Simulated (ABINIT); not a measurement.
TiSe2, 3 atoms in the cell. It takes space group P-3m1 (No. 164, trigonal). Conventional cell: a = 3.536 Å, b = 3.536 Å, c = 6.004 Å, α = 90.00°, β = 90.00°, γ = 120.00°. Se (site symmetry 3m) has 3 Ti at 2.55 Å as nearest neighbours. Ti (site symmetry -3m) has 6 Se at 2.55 Å as nearest neighbours. 

| Item | Value |
| --- | --- |
| Program | ABINIT 10.8.3 (patched build) |
| Task | band structure |
| Functional | PBE |
| Potentials or basis | JTH PAW PBE v2.0 |
| Cutoff | 408 eV |
| k mesh | 9 × 9 × 5 |
| Occupations | fermi-dirac, width 0.05 eV |
| Spin | no spin polarisation |
| Fine-grid cutoff | 816.342 eV |
| Exchange and correlation inside the PAW spheres | full angular mesh (pawxcdev 0, this build's default; the released program takes 1) |

Potentials or basis: JTH PAW PBE v2.0.

Launch:

```console
$ abinit run.abi > log 2>&1
```

Hardware: 1 thread of Arm Neoverse V1 (shared host).

How long does it take, and how much memory?

Wall time 63 s on 1 thread of Arm Neoverse V1 (shared host), peak memory 0.13 GiB. Counts: scf iterations 13, k points 50, bands 16, plane waves 1230.
